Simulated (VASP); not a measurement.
Write the native input for VASP 6.6.1 that does the following.

| Quantity | Value |
| --- | --- |
| Task | band structure |
| Functional | LDA |
| Potentials or basis | VASP PAW LDA potentials, release 64 (Si, N, O) |
| Cutoff | 450 eV |
| k mesh | 8 × 8 × 8 |
| Occupations | gaussian, width 0.02 eV |
| Spin | no spin polarisation |
| Further INCAR settings | ALGO = Normal; EDIFF = 1e-06; NBANDS = 35 |

Crystal: Si2N2O.

```
Si N O
1.0
     4.46457   -2.75986    0.00000
     4.46457    2.75986    0.00000
     0.00000    0.00000    4.86698
Si N O
4 4 2
Cartesian
  1.5785 0.8319 1.3190
  7.3506 -0.8319 3.7525
  1.5785 -0.8319 3.7525
  7.3506 0.8319 1.3190
  1.9518 0.6839 2.9979
  6.9774 -0.6839 0.5644
  1.9518 -0.6839 0.5644
  6.9774 0.6839 2.9979
  4.4646 -1.5962 1.0647
  4.4646 1.5962 3.4982
```

The cell comes from a database or a generator and needn't be the stable form of this composition.

These files were run (other wordings do the same):

POSCAR

```
Si2N2O                                  
1.0
    4.4645706415     -2.7598565097      0.0000000000
    4.4645706415      2.7598565097      0.0000000000
    0.0000000000      0.0000000000      4.8669828722
  Si              N               O             
     4     4     2
Direct
     0.0260604783167670    0.3275072258990752    0.2710152116966925
     0.9739395216832329    0.6724927741009249    0.7710152116966926
     0.3275072258990752    0.0260604783167670    0.7710152116966926
     0.6724927741009249    0.9739395216832329    0.2710152116966925
     0.0946769391263338    0.3424890553361676    0.6159670330452961
     0.9053230608736662    0.6575109446638324    0.1159670330452960
     0.3424890553361676    0.0946769391263338    0.1159670330452960
     0.6575109446638324    0.9053230608736662    0.6159670330452961
     0.7891731649789019    0.2108268350210982    0.2187565205160339
     0.2108268350210982    0.7891731649789019    0.7187565205160340
```

INCAR.step1

```
SYSTEM = Si2N2O
PREC     = Accurate       ! precision mode
ENCUT    = 450            ! plane-wave cutoff, eV
EDIFF    = 1E-6           ! SCF threshold, eV
ISMEAR   = 0              ! smearing method
SIGMA    = 0.02           ! smearing width, eV
LREAL    = .False.        ! projectors in reciprocal space
LASPH    = .True.         ! aspherical terms in the spheres
NELM     = 120            ! most SCF steps
ALGO     = Normal         ! electronic algorithm
ISIF     = 2              ! what is computed and relaxed
LWAVE    = .False.        ! write WAVECAR
LCHARG   = .True.         ! write CHGCAR
GGA      = CA             ! functional
NBANDS   = 35             ! bands
KPAR     = 4
```

KPOINTS.step1

```
Automatic mesh
0
Gamma
  8 8 8
  0 0 0
```

INCAR.step2

```
SYSTEM = Si2N2O
PREC     = Accurate       ! precision mode
ENCUT    = 450            ! plane-wave cutoff, eV
EDIFF    = 1E-6           ! SCF threshold, eV
ISMEAR   = 0              ! smearing method
SIGMA    = 0.05           ! smearing width, eV
LREAL    = .False.        ! projectors in reciprocal space
LASPH    = .True.         ! aspherical terms in the spheres
NELM     = 120            ! most SCF steps
ALGO     = Normal         ! electronic algorithm
ISIF     = 2              ! what is computed and relaxed
LWAVE    = .False.        ! write WAVECAR
LCHARG   = .False.        ! write CHGCAR
GGA      = CA             ! functional
NBANDS   = 35             ! bands
KPAR     = 4            
ICHARG   = 11             ! starting density
```

KPOINTS.step2

```
path GXSRAZGYX1A1TY,ZT
15
line-mode
reciprocal
 0.0000000000  0.0000000000  0.0000000000  G
 0.3458382174 -0.3458382174  0.0000000000  X

 0.3458382174 -0.3458382174  0.0000000000  X
 0.0000000000 -0.5000000000  0.0000000000  S

 0.0000000000 -0.5000000000  0.0000000000  S
 0.0000000000 -0.5000000000 -0.5000000000  R

 0.0000000000 -0.5000000000 -0.5000000000  R
 0.3458382174 -0.3458382174 -0.5000000000  A

 0.3458382174 -0.3458382174 -0.5000000000  A
 0.0000000000  0.0000000000 -0.5000000000  Z

 0.0000000000  0.0000000000 -0.5000000000  Z
 0.0000000000  0.0000000000  0.0000000000  G

 0.0000000000  0.0000000000  0.0000000000  G
-0.5000000000 -0.5000000000  0.0000000000  Y

-0.5000000000 -0.5000000000  0.0000000000  Y
-0.3458382174 -0.6541617826  0.0000000000  X1

-0.3458382174 -0.6541617826  0.0000000000  X1
-0.3458382174 -0.6541617826 -0.5000000000  A1

-0.3458382174 -0.6541617826 -0.5000000000  A1
-0.5000000000 -0.5000000000 -0.5000000000  T

-0.5000000000 -0.5000000000 -0.5000000000  T
-0.5000000000 -0.5000000000  0.0000000000  Y

 0.0000000000  0.0000000000 -0.5000000000  Z
-0.5000000000 -0.5000000000 -0.5000000000  T
```

Potentials or basis: VASP PAW LDA potentials, release 64 (Si, N, O).

Launch:

```sh
$ cat potpaw_LDA.64/Si/POTCAR potpaw_LDA.64/N/POTCAR potpaw_LDA.64/O/POTCAR > POTCAR
$ cp INCAR.step1 INCAR
$ cp KPOINTS.step1 KPOINTS
$ mpirun -np 4 vasp_std > vasp.out
$ cp INCAR.step2 INCAR
$ cp KPOINTS.step2 KPOINTS
$ mpirun -np 4 vasp_std > vasp.out
```

It gave:

```yaml
Band_gap_on_the_k_mesh: 4.86 eV, direct
Band_gap_along_the_path: 4.86 eV, direct
```

Caveat: the log is that of the step along the path at fixed density, whose energy, stress, charges and moments have no meaning.

Run time: 2.1 min on 4 MPI ranks on Intel(R) Xeon(R) Platinum 8488C (Sapphire Rapids), on a shared host, peak memory 0.5 GiB a rank.
